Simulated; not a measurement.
Theory: DFT PBE, scalar-relativistic, plane waves, PAW. All cells share a 420 eV cutoff and Γ-centred k meshes spaced at most about 0.3 Å⁻¹ (about 0.25 or finer for metals, 2π included). No spin polarisation.

Each guess is relaxed in cell and atoms at zero pressure, on a coarse mesh first where it starts far from rest and then on a converged one. The steps can't lower the symmetry of the start, but it can rise. Energies are static (0 K, no zero-point motion).

Two unrelaxed guesses for LiC₆:

Guess 1.

```xyz
7
Lattice="4.1054 0.0000 0.0000 0.0000 4.1054 0.0000 0.0000 0.0000 5.3952" Properties=species:S:1:pos:R:3 pbc="T T T"
Li    2.0527    2.0527    0.0000
C     2.0527    2.0527    3.8220
C     2.0527    2.0527    1.5731
C     0.0000    2.0527    0.6383
C     2.0527    0.0000    0.6383
C     0.0000    2.0527    4.7568
C     2.0527    0.0000    4.7568
```

Guess 2.

```xyz
7
Lattice="3.7872 0.0000 0.0000 -1.8936 3.2798 0.0000 0.0000 0.0000 6.8103" Properties=species:S:1:pos:R:3 pbc="T T T"
Li    0.0000    0.0000    0.0000
C     0.0000    0.0000    4.8408
C     0.0000    0.0000    1.9696
C     0.0000    2.1866    0.0000
C     1.8936    1.0933    0.0000
C     1.8936    1.0933    3.4052
C     0.0000    0.0000    3.4052
```

**Question.** Do they relax into the same structure? If not, which is lower?

**Answer.** No. Guess 1 ends lower, by 161 meV/atom. Guess 1: P4/mmm at 13.0 Å³/atom → P4/mmm at 9.1 Å³/atom; Guess 2: P-6m2 at 12.1 Å³/atom → P-6m2 at 9.1 Å³/atom. Counting C atoms around Li (those within 1.25 times the shortest such distance or 1.15 times the sum of covalent radii; a plus sign parts nearer from farther groups), the end of guess 1 has Li 2+8 and the end of guess 2 has Li 6. The end of guess 1 holds C–C pairs (shortest 1.34 Å); the end of guess 2 holds C–C nets (shortest 1.58 Å). End of guess 1. Conventional cell: a = 3.713 Å, c = 4.645 Å. Li has 2 C at 1.63 Å and 8 C at 1.97 Å; C on a site of symmetry 4mm is surrounded by 1 C at 1.39 Å and 1 Li at 1.63 Å; around C on a site of symmetry 2mm lie 1 C at 1.34 Å and 2 Li at 1.97 Å. End of guess 2. Conventional cell: a = 2.730 Å, c = 9.840 Å. Around Li lie 6 C at 1.58 Å; C on a site of symmetry 3m has 1 C at 1.77 Å; C on a site of symmetry -6m2 has 3 C at 1.58 Å and 3 Li at 1.58 Å; 3 more sites not described.

Ends held by symmetry can be saddle points. Neither end is the lowest form computed: that has space group P6/mmm (No. 191), is reached from a Materials Project cell and lies 2.62 eV/atom below the better end. Even the lowest of the cells shown lies +2.61 eV/atom against the elements. No dispersion correction is applied, so the spacing and binding between layers, chains or molecules are poorly described (P-6m2), and this can change margins and order among such cells. In P4/mmm, P-6m2 an odd number of electrons in the primitive cell allows no gap without spin; a larger cell or a magnetic state could open one. Some structure types and database cells were kept out of the candidates from the start, so a known form may be missing.
